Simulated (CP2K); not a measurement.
Crystal: HfTe2.

```
CELL_PARAMETERS angstrom
3.99240 0.00000 0.00000
-1.99620 3.45752 0.00000
0.00000 0.00000 7.03236
ATOMIC_POSITIONS crystal
Hf 0.00000 0.00000 0.00000
Te 0.66667 0.33333 0.75270
Te 0.33333 0.66667 0.24730
```

The cell is a database's computed one.

Base run:

| Quantity | Value |
| --- | --- |
| Program | CP2K 2026.2 |
| Functional | rev-vdW-DF2 |
| Potentials or basis | POTENTIAL_UZH Hf GTH-PBE-q12, Te GTH-PBE-q6; TZVP-MOLOPT-PBE-GTH basis |
| Density cutoff | 9184 eV |
| k mesh | 8 × 8 × 4 |
| Occupations | fermi-dirac, width 0.05 eV |
| Spin | no spin polarisation |

Its results: band gap on the k mesh none (metal or under the smearing width); pressure 0.2 GPa; largest force 0.326 eV/Å.

Problem. After a change of settings the same cell gave: band gap on the k mesh none (metal or under the smearing width); pressure -1.8 GPa; largest force 0.126 eV/Å. Which change was it?
A. functional from rev-vdW-DF2 to PBEsol
B. functional from rev-vdW-DF2 to LDA
C. functional from rev-vdW-DF2 to M06-L
D. functional from rev-vdW-DF2 to AM05

Solution. B.

Caveats: the potentials were made for another functional, which shifts forces and pressure; the basis of atomic orbitals isn't converged, which shifts pressures, moduli and gaps.

Runs at the PBE level aren't shown here.

Time and hardware: 6 timed runs behind this (inputs of 3 atoms) took 22 to 58 s of wall time each (median 26 s), on one thread of Arm Neoverse V2. Launch command: `OMP_NUM_THREADS=1 cp2k.psmp -i hfte2_charges.inp -o hfte2_charges.out`. The hosts were shared with other jobs.
